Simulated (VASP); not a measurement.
SrGaGeH under changes of volume

One of the cells (20.029 Å³/atom); the others are scaled copies at fixed shape and fractional positions:

```xyz
4
Lattice="4.2783 0.0000 0.0000 -2.1392 3.7052 0.0000 0.0000 0.0000 5.0540" Properties=species:S:1:pos:R:3 pbc="T T T"
Sr    0.0000    2.4701    0.0000
Ge    2.1392    1.2351    2.1995
Ga    0.0000    0.0000    2.8135
H     0.0000    0.0000    4.5824
```

```yaml
Program: VASP 6.6.1
Functional: PBE
Potentials_or_basis: VASP PAW PBE potentials, release 64 (Sr_sv, Ge_d, Ga_d, H)
Cutoff: 520 eV
k_mesh: 7 × 7 × 6
Occupations: fermi-dirac, width 0.05 eV
Spin: no spin polarisation
```

```csv
volume (Å³/atom),energy over the lowest point (meV/atom),pressure (GPa),gap on the mesh (eV),largest force (eV/Å)
18.458,13.40,3.8,0.61,0.148
18.851,5.62,2.5,0.60,0.102
19.243,?,?,?,?
20.029,0.00,-0.8,0.28,0.020
20.421,3.03,-1.7,0.19,0.047
20.814,8.05,-2.5,0.11,0.076
```

Q: What does the run at 19.243 Å³/atom give?

A: Energy over the lowest point 1.01 meV/atom; pressure 1.2 GPa; gap on the mesh 0.51 eV; largest force 0.059 eV/Å.

Worked out: A Birch-Murnaghan fit of order 3 (a polynomial in V^(-2/3)) to the other rows has its minimum at 19.71 Å³/atom with B0 = V·E''(V) = 51 GPa and B' = 4.7 at fixed shape and positions, which overstates the stiffness. It gives 1.02 meV/atom at 19.243 Å³/atom, against the run's 1.01, and -dE/dV = 1.3 GPa, against 1.2. A parabola through the other rows of the gap, of slope -4.11 eV per unit of ln V there, gives 0.48 eV, against the run's 0.51.

Energies are extrapolated to zero smearing.

Caveats: an odd mesh through Γ misses points on the zone boundary, where band edges often lie. Spin-orbit coupling on Ga, Ge, Sr is left out.

Cost: 6 timed runs behind this (PBE equation of state; inputs of 4 atoms) took 61 to 90 s of wall time each (median 80 s), on one MPI rank of Intel Xeon Platinum 8488C (Sapphire Rapids). Launch command: `mpirun -np 1 vasp_std > vasp.out`. The hosts were shared, so the times are rough.
